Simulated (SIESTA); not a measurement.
# HgI2 under changes of volume

One of the cells (40.746 Å³/atom); the others are scaled copies at fixed shape and fractional positions:

```
Hg I
1.0
     2.36680   -3.70415    0.00000
     2.36680    3.70415    0.00000
     0.00000    0.00000   13.94300
Hg I
2 4
Direct
  0.34140 0.65860 0.50390
  0.65860 0.34140 0.00390
  0.59310 0.40690 0.37110
  0.40690 0.59310 0.87110
  0.08940 0.91060 0.63680
  0.91060 0.08940 0.13680
```

```yaml
Program: SIESTA 5.4.2
Functional: LDA
Potentials_or_basis: PseudoDojo 0.4 standard (LDA files)
Basis: DZP (energy shift 0.003 Ry; two zetas on semicore shells)
Grid_cutoff: 800 Ry
Energy_shift: 0.003 Ry
k_mesh: 5 × 5 × 2
Occupations: fermi-dirac, width 0.05 eV
Spin: no spin polarisation
```

| volume (Å³/atom) | energy over the lowest point (meV/atom) | pressure (GPa) | gap on the mesh (eV) | largest force (eV/Å) |
| --- | --- | --- | --- | --- |
| 38.301 | ? | ? | ? | ? |
| 39.116 | 0.00 | -0.2 | 2.32 | 0.856 |
| 39.931 | 3.01 | -0.9 | 2.30 | 0.657 |
| 40.746 | 9.38 | -1.5 | 2.27 | 0.485 |
| 41.561 | 18.69 | -2.1 | 2.24 | 0.354 |
| 42.376 | 30.59 | -2.6 | 2.21 | 0.289 |
| 43.191 | 44.74 | -3.0 | 2.18 | 0.310 |

**Question.** What does the run at 38.301 Å³/atom give?

**Answer.** Energy over the lowest point 0.82 meV/atom; pressure 0.6 GPa; gap on the mesh 2.34 eV; largest force 1.081 eV/Å.

Worked out: A Birch-Murnaghan fit of order 3 (a polynomial in V^(-2/3)) to the other rows has its minimum at 38.87 Å³/atom, just outside them, with B0 = V·E''(V) = 37 GPa and B' = 5.2 at fixed shape and positions, which overstates the stiffness. It gives 0.82 meV/atom at 38.301 Å³/atom, against the run's 0.82, and -dE/dV = 0.6 GPa, against 0.6. A straight line through the other rows of the gap, of slope -1.44 eV per unit of ln V, extrapolates to 2.36 eV, against the run's 2.34.

Energies are extrapolated to zero smearing.

Caveats: short orbitals over semicore shells can move pressures by several GPa; the valence orbitals were made in a potential fitted to the semicore shell under them, which widens gaps by tenths of an eV or more; spin-orbit coupling is left out, which moves the levels of the heavy elements; an odd mesh through Γ misses points on the zone boundary, where band edges often lie; the basis of atomic orbitals isn't converged, which shifts pressures, moduli and gaps; forces of over 1 eV/Å show positions far from the minimum, so gaps and moduli don't describe the material at rest (some runs).

Cost: 7 timed runs behind this (LDA single point; inputs of 6 atoms) took 95 s to 1.8 min of wall time each (median 1.7 min), on one thread of Intel Xeon at 2.5 GHz (Skylake/Cascade Lake). Launch command of the longest: `siesta < HgI2.fdf > HgI2.out 2>&1`. The hosts were shared with other jobs, which can slow a run.
